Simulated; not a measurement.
Theory: DFT PBE, scalar-relativistic, plane waves, PAW. All cells share a 420 eV cutoff and Γ-centred k meshes spaced at most about 0.3 Å⁻¹ (about 0.25 or finer for metals, 2π included). No spin polarisation.

These are static total energies at zero pressure.

Two forms of Te2Pd3 were relaxed alike.

A.

```
CELL_PARAMETERS angstrom
4.10340 0.00000 0.00000
0.00000 4.10340 0.00000
0.00000 0.00000 6.41241
ATOMIC_POSITIONS crystal
Te 0.00000 0.00000 0.71590
Te 0.50000 0.50000 0.28831
Pd 0.50000 0.00000 0.98108
Pd 0.00000 0.50000 0.98108
Pd 0.00000 0.00000 0.30363
```

B.

```
CELL_PARAMETERS angstrom
1.96603 -6.40945 0.00000
1.96603 6.40945 0.00000
0.00000 0.00000 8.00943
ATOMIC_POSITIONS crystal
Te 0.00000 0.00000 0.50000
Te 0.00000 0.00000 0.00000
Te 0.74252 0.25748 0.25000
Te 0.25748 0.74252 0.75000
Pd 0.53395 0.46605 0.25000
Pd 0.46605 0.53395 0.75000
Pd 0.66278 0.33722 0.56671
Pd 0.33722 0.66278 0.43329
Pd 0.33722 0.66278 0.06671
Pd 0.66278 0.33722 0.93329
```

Task: Which would you expect to be lower, and how large is the difference?

Result: B is lower, by 34 meV/atom. A has space group P4mm (No. 99), 21.6 Å³/atom and no gap on its mesh; B has space group Cmcm (No. 63), 20.2 Å³/atom and no gap. Counting Te atoms around Pd (those within 1.25 times the shortest such distance or 1.15 times the sum of covalent radii, 1.27 where that leaves under three; a plus sign parts nearer from farther groups; a slash parts the counts of unlike sites), A has Pd 4/1+4 and B has Pd 5. The denser one is the lower, and pressure would at first widen the difference. In A, Te on its first site is surrounded by 5 Pd at 2.64–2.66 Å; Te on its second site is surrounded by 8 Pd at 2.84–2.90 Å; Pd on a site of symmetry 2mm has 2 Te at 2.66 Å, 2 Te at 2.84 Å and 6 Pd at 2.90–2.91 Å; 1 more site not described. In B, Te on a site of symmetry 2/m is surrounded by 8 Pd at 2.84–2.92 Å; Te on a site of symmetry m2m has 7 Pd at 2.67–2.74 Å; around Pd on a site of symmetry m2m lie 1 Te at 2.67 Å, 4 Te at 2.84 Å and 4 Pd at 2.92–3.03 Å; 1 more site not described. Origin: A, invented; B, reached from a Materials Project cell.

These runs have no spin–orbit coupling, which can matter for Te. Cells relaxed within their symmetry can be saddle points.
